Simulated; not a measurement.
Crystal: EuGa4.

```
Eu Ga
1.0
    -2.21000    2.21000    5.36000
     2.21000   -2.21000    5.36000
     2.21000    2.21000   -5.36000
Eu Ga
1 4
Direct
  0.00000 0.00000 0.00000
  0.62000 0.62000 0.00000
  0.38000 0.38000 0.00000
  0.25000 0.75000 0.50000
  0.75000 0.25000 0.50000
```

Base run:

```yaml
Program: an electronic-structure code
Functional: PBEsol
Potentials_or_basis: built-in PAW
Cutoff: "420 eV (not typed: the program's choice for these potentials)"
k_mesh: 9 × 9 × 9
Occupations: fermi-dirac, width 0.05 eV
Spin: collinear spin, ferromagnetic start
Starting_moments: "[7.0, 0.0, 0.0, 0.0, 0.0] μB"
```

Its results: band gap on the k mesh none (metal or under the smearing width); pressure -3.5 GPa; net moment 6.87 μB per cell; site moments Eu +6.80; Ga -0.02 μB; largest force 0.370 eV/Å.

Q: The run is repeated on the same cell with these changes: functional from PBEsol to LDA. What comes out?

A: Band gap on the k mesh none (metal or under the smearing width); pressure -5.7 GPa; net moment 6.87 μB per cell; site moments Eu +6.80; Ga -0.01 μB; largest force 0.308 eV/Å.

LDA binds more tightly than PBEsol, so the same cell stands under less pressure.

Caveats: spin-orbit coupling is left out, which moves the levels of the heavy elements; without U or exact exchange the f levels are misplaced, which can close gaps and shift moments and volumes; the PAW data sets come from PBE, with cores solved anew for the run's functional, which leaves a small shift of forces and pressure.

Wall-clock times with 5 atoms in the input: PBEsol band structure, 58 s; LDA band structure, 70 s. They ran on 2 threads of Arm Neoverse V2. Launch command: `dft run input.yaml --threads 2 --pin off --max-ram 5632MiB --backend cpu --events-out ev --progress --plain --runs-dir out`. This isn't a like-for-like benchmark. The hosts were shared, so the times are rough. The program was a development build.
